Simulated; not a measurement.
WO3 (started from an entry of an open crystallographic database) was relaxed with 4 functionals in a plane-wave code, cell and atoms free, the symmetry of the start kept (meshes: PBE 4×4×6, r2SCAN 4×4×6, PBEsol 4×4×6, LDA 4×4×6). Calculated for a static, non-magnetic cell.

The PBEsol result:
```yaml
crystal:
  lattice:
    - [5.31468, 0.00000, 0.00000]
    - [0.00000, 5.31468, 0.00000]
    - [0.00000, 0.00000, 3.93337]
  atoms:
    - { symbol: W, position: [0.50000, 0.00000, 0.93556] }
    - { symbol: W, position: [0.00000, 0.50000, 0.06444] }
    - { symbol: O, position: [0.25000, 0.75000, 0.00000] }
    - { symbol: O, position: [0.75000, 0.75000, 0.00000] }
    - { symbol: O, position: [0.75000, 0.25000, 0.00000] }
    - { symbol: O, position: [0.25000, 0.25000, 0.00000] }
    - { symbol: O, position: [0.50000, 0.00000, 0.48947] }
    - { symbol: O, position: [0.00000, 0.50000, 0.51053] }
```

Space group P4/nmm (No. 129), tetragonal; a = 5.315 Å, c = 3.933 Å in the conventional setting, 13.89 Å³ an atom. Around W lie 6 O at 1.75–2.18 Å; around O lie 2 W at 1.90 Å; around O lie 2 W at 1.75–2.18 Å.

**Question.** How does the cell change with PBE?

**Answer.** a = 5.343 Å, c = 4.015 Å; the volume differs by +3.2 % from PBEsol's. W has 6 O at 1.75–2.26 Å; O has 2 W at 1.91 Å; O has 2 W at 1.75–2.26 Å.

**Question.** What lattice does LDA give?

**Answer.** a = 5.286 Å, c = 3.881 Å; the volume differs by -2.4 % from PBEsol's. W is surrounded by 6 O at 1.75–2.13 Å; O is surrounded by 2 W at 1.88 Å; O is surrounded by 2 W at 1.75–2.13 Å.

**Question.** Held at the r2SCAN cell, what mean stress do LDA and PBE find, and does its sign point to their own minimum?

**Answer.** Yes. LDA -3.95 GPa, and its relaxed volume is -2.8 % from r2SCAN's; PBE +5.63 GPa, and its relaxed volume is +2.8 % from r2SCAN's. Compression counts positive, so a positive stress asks for a larger cell.

Wall time of the runs with 8 atoms in the input: LDA single point, 5.7 s; PBE band structure, 8.5 s; PBEsol relaxation, 22 s; LDA relaxation, 27 s; PBE relaxation, 27 s; r2SCAN relaxation, 43 s. They ran on 4 threads of Arm Neoverse N1. Launch command: `dft run input.yaml --threads 4 --pin off --max-ram 7372MiB --backend cpu --events-out ev --progress --plain --runs-dir out`. This isn't a like-for-like benchmark. The hosts were shared, and the program was a development build.
